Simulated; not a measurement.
## AlGaN$_{2}$ (P-4m2), random displacements

All numbers below come from DFT r2SCAN, scalar-relativistic, plane waves, PAW. Settings: plane waves to 500 eV, k-mesh 8×8×6 (Γ-centred), Gaussian smearing 0.05 eV. No spin polarisation. Energies are free energies at this smearing, counted from the undisturbed cell; pressure is positive in compression.

Reference structure (as given, not relaxed at this level, and it needn't be the usual structure):

```
CELL_PARAMETERS angstrom
3.14088 0.00000 0.00000
0.00000 3.14088 0.00000
0.00000 0.00000 4.42384
ATOMIC_POSITIONS crystal
Al 0.50000 0.50000 0.50000
Ga 0.00000 0.00000 0.00000
N 0.50000 0.00000 0.73826
N 0.00000 0.50000 0.26174
```

The atoms are displaced (Å, in the unstrained cell):

```csv
atom,ux,uy,uz
Al1,0.283,0.235,0.001
Ga2,-0.009,0.174,-0.078
N3,-0.522,0.071,-0.327
N4,0.247,-0.480,0.404
```

The cell is not strained.

What are the energy change, the stress and the forces?

ΔE = 1287.5 meV/atom; stress (xx, yy, zz, yz, xz, xy; compression positive) (15.73, 13.86, 27.25, -1.11, -2.12, -7.46) GPa.
```tsv
atom	Fx (eV/Å)	Fy	Fz
Al1	-0.91	-1.80	-0.29
Ga2	-1.85	-0.65	2.24
N3	3.66	1.41	1.10
N4	-0.90	1.04	-3.04
```

Cost: 1 run of about 0.59 core-minutes, on Arm Neoverse V2 (shared hosts).